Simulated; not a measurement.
Ti: a scan of SCF settings

The cell (2 atoms) is Ti as a measured crystal structure (space group P6_3/mmc). Source: COD entry 1532765; the sample's temperature and pressure aren't taken into account, and it need not be the stable phase.

```yaml
crystal:
  lattice:
    - [2.90640, 0.00000, 0.00000]
    - [-1.45320, 2.51702, 0.00000]
    - [0.00000, 0.00000, 4.66670]
  atoms:
    - { symbol: Ti, position: [0.33333, 0.66667, 0.25000] }
    - { symbol: Ti, position: [0.66667, 0.33333, 0.75000] }
```

Numbers behind element symbols give the atom's place in this list.

Level of theory: DFT, PBE, PAW, plane waves, scalar-relativistic.

| Item | Value |
| --- | --- |
| Plane-wave cutoff | 420 eV |
| k-point mesh | 12×12×7 (Γ-centred) |
| Occupations | Fermi–Dirac smearing, 0.1 eV |
| Valence electrons | 24 |
| Spin | off |

The starting density is a sum of atomic densities corrected by a trained network, so it is already close to self-consistency.

Launched as:
```sh
dft run input.yaml --threads 2 --pin off --max-ram 5120MiB --backend cpu --events-out ev --progress --plain --runs-dir out
```

Machine: 2 threads of Arm Neoverse V2 (shared host).

One run per row. The search for lower states is off throughout, and rows that name a mixer don't switch to direct minimisation unless they say so. “A, then B” is a new run with the settings A changed by B. Counts include iterations that the program adds to test a close or to solve more bands, and some failed runs stop two short of their limit.

| settings | iteration limit | outcome | wall time (s) | result against the default run |
| --- | --- | --- | --- | --- |
| default SCF settings | default | converged in 6 iterations | 1.3 | reference |
| Broyden, β 0.1, history 16, no preconditioner | 50 | converged in 6 iterations | 0.98 | the same free energy |
| unknown mixer pulay2 | default | input refused | 0.02 | YAML parse error: error: line 19 column 24: unknown variant `pulay2`, expected one of auto, anderson, broyden, msr1 [...] |
| MSR1 mixing, preconditioner Kerker | 50 | converged in 6 iterations | 0.92 | the same free energy |
| fixed occupations | 50 | converged in 6 iterations | 1.2 | free energy shifted by +61.3 meV/atom, zero-width estimate shifted by +42.3 meV/atom, but the bands overlap, so whole fillings don't suit this cell, pressure 2.2 GPa against 2.3 |
| Broyden, β 0.5, preconditioner local Kerker | 50 | converged in 5 iterations | 0.85 | the same free energy |
| Anderson, β 0.5, history 2, no preconditioner | 50 | converged in 7 iterations | 1 | the same free energy |
| linear mixing, β 0.5, no preconditioner | 50 | converged in 8 iterations | 1 | the same free energy |
| iteration limit 15 | 15 | converged in 6 iterations | 0.98 | the same free energy |

With the default settings (MSR1 mixing, preconditioner none) the run converges, with no gap on the k-mesh. At the default threshold and band count the same state takes 5 iterations at best (“Broyden, β 0.5, preconditioner local Kerker”) and 8 at worst (“linear mixing, β 0.5, no preconditioner”). 1 of 9 runs gave no result.
